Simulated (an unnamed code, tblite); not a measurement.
## A script for Na$_{2}$H$_{4}$Pt (GFN1-xTB)

These are simulated results from tblite 0.8.0, not measurements. The cell began as a measured structure and was relaxed with r2SCAN in plane waves (unnamed code). All runs are without spin polarisation.

The symmetry is I4/mmm (No. 139, tetragonal); conventional cell a = 5.208 Å, c = 6.629 Å, 12.84 Å³ an atom. Na has 8 H at 2.49 Å; H has 1 Pt at 1.64 Å and 4 Na at 2.49 Å; Pt has 4 H at 1.64 Å.

tblite solves periodic systems at the zone centre alone, so the script builds a cluster of 2×2×2 conventional cells (112 atoms), which folds in a coarse mesh of k points.

The script, run.py:

```python
import json
from ase import Atoms
from ase.build import make_supercell
from ase.units import Bohr, GPa, Hartree
from tblite.interface import Calculator

atoms = Atoms(['Na', 'Na', 'H', 'H', 'H', 'H', 'Pt'],
              cell=[[-2.60410168, 2.60410168, 3.3142857], [2.60410168, -2.60410168, 3.3142857], [2.60410168, 2.60410168, -3.3142857]],
              scaled_positions=[[0.75, 0.25, 0.5], [0.25, 0.75, 0.5], [0.223201562, 0.223201562, 0.446403124], [0.223201562, 0.776798438, 0.0], [0.776798438, 0.776798438, 0.553596876], [0.776798438, 0.223201562, 0.0], [0.0, 0.0, 0.0]],
              pbc=True)
cluster = make_supercell(atoms, [[0, 2, 2], [2, 0, 2], [2, 2, 0]])
calc = Calculator('GFN1-xTB', cluster.numbers, cluster.positions / Bohr, lattice=cluster.cell[:] / Bohr, periodic=cluster.pbc)
calc.set('temperature', 0.02 / Hartree)
calc.set('max-iter', 150)
res = calc.singlepoint()
levels = res.get('orbital-energies') * Hartree
nv = round(res.get('orbital-occupations').sum() / 2)
cells = len(cluster) // len(atoms)
out = {'energy_per_cell': res.get('energy') * Hartree / cells, 'homo': levels[nv - 1], 'lumo': levels[nv],
       'stress': (-res.get('virial') * Hartree / cluster.get_volume() / GPa).tolist(), 'charges': res.get('charges')[:len(atoms)].tolist(), 'electrons': 2 * nv / cells}
json.dump(out, open('results.json', 'w'))
for key, value in out.items():
    print(key, value)
```

Command: `python run.py`.

What it printed:

```
------------------------------------------------------------
  cycle        total energy    energy error   density error
------------------------------------------------------------
      1     -111.6643848985  -1.1144310E+02   6.2205299E-01
      2     -111.8548031743  -1.9041828E-01   3.9285717E-01
      3     -108.4461808106   3.4086224E+00   2.1327684E-01
      4     -112.5362979702  -4.0901172E+00   1.4764781E-02
      5     -112.5454071061  -9.1091360E-03   9.6575267E-03
      6     -112.5471021010  -1.6949948E-03   6.1663325E-03
      7     -112.5487580646  -1.6559637E-03   4.3052358E-05
      8     -112.5487582087  -1.4407010E-07   1.3907480E-05
------------------------------------------------------------

energy_per_cell -191.41298163622196
homo -7.908495354850848
lumo -7.159135919396301
stress [[1.7940045927724793, 7.329397664339882e-06, -7.4038147321236006e-06], [7.32939766429256e-06, 1.7940045927725774, -7.403814722283775e-06], [-7.403814732141463e-06, -7.403814722348635e-06, -3.7953536182684258]]
charges [0.3367233374126099, 0.33672333741260735, -0.1747904466133121, -0.1747739579014919, -0.17476851131968668, -0.17477395790148545, 0.02568281408986317]
electrons 16.0
```

The cycle table is in hartree for the whole cluster, and the lines after it are in eV (the energy for one cell). The printed stress is in GPa and positive in compression, and the pressure is its mean diagonal.

GFN1-xTB gives a gap of 0.75 eV. On the same cell, plane-wave PBE (unnamed code, 8×8×8 k points and the special points) gives a gap of 2.16 eV and r2SCAN a gap of 2.55 eV; on shared hosts these took about 7 and 20 core-seconds on the 7-atom cell. Spin-orbit coupling, left out in all these runs, can cut or reorder the gap by tenths of an eV, up to about 1 eV with Pb or Bi. xTB was fitted to molecules, so gaps, charges and pressures of solids can be far off, and the gap also depends on the size of the cluster.

The same script was run on cells scaled at fixed shape and fractional coordinates:

| volume (Å³/atom) | energy (meV/atom) | pressure (GPa, positive in compression) | gap (eV) |
| --- | --- | --- | --- |
| 11.30 | 14.3 | 3.55 | 0.81 |
| 12.07 | 2.9 | 1.37 | 0.78 |
| 12.84 | 0.0 | -0.07 | 0.75 |
| 13.61 | 2.9 | -1.06 | 0.72 |
| 14.38 | 9.8 | -1.78 | 0.68 |

A Birch-Murnaghan fit puts the minimum at 12.80 Å³/atom, 0.4 % below the given cell, with a bulk modulus of 20.4 GPa at fixed shape.

xTB was fitted mostly to molecules, and a small cluster samples few k points, so gaps, pressures and kinks along a curve can be far from a solid's.

No spin-orbit coupling is included; it can move band edges with weight on the heavy atoms by tenths of an eV.
